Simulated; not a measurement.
**ZnO: the effect of functional**

The system is ZnO.

```
CELL_PARAMETERS angstrom
3.35245 0.00000 0.00000
-1.67623 2.90331 0.00000
0.00000 0.00000 7.27029
ATOMIC_POSITIONS crystal
Zn 0.00000 0.00000 0.25000
Zn 0.00000 0.00000 0.75000
O 0.66667 0.33333 0.75000
O 0.33333 0.66667 0.25000
```

Measurements of this composition are mostly on another form, of space group No. 186.

The cell isn't the ideal one: volume scaled by 1.06.

Alike in all runs:

```yaml
Program: an electronic-structure code
Task: single point
Potentials_or_basis: all-electron LAPW, scalar-relativistic
Basis_error_allowed: 0.002 eV/atom
k_mesh: 9 × 9 × 4
Occupations: fermi-dirac, width 0.05 eV
Spin: no spin polarisation
```

```csv
functional,cutoff,gap on the mesh (eV),pressure (GPa)
LDA,413 eV (chosen from the basis error),0.75,-11.9
PBEsol,414 eV (chosen from the basis error),0.77,-8.6
r2SCAN,414 eV (chosen from the basis error),?,?
```

Problem. What does the run with functional r2SCAN give?

Solution. gap on the mesh 1.15 eV; pressure -8.7 GPa.

Caveats: an odd mesh through Γ misses points on the zone boundary, where band edges often lie.

Wall time of the runs with 4 atoms in the input: PBEsol single point, 19 s; LDA single point, 20 s; r2SCAN single point, 22 s. They ran on 2 threads of Arm Neoverse V2. This isn't a like-for-like benchmark. The hosts were shared with other jobs. The program was a development build.
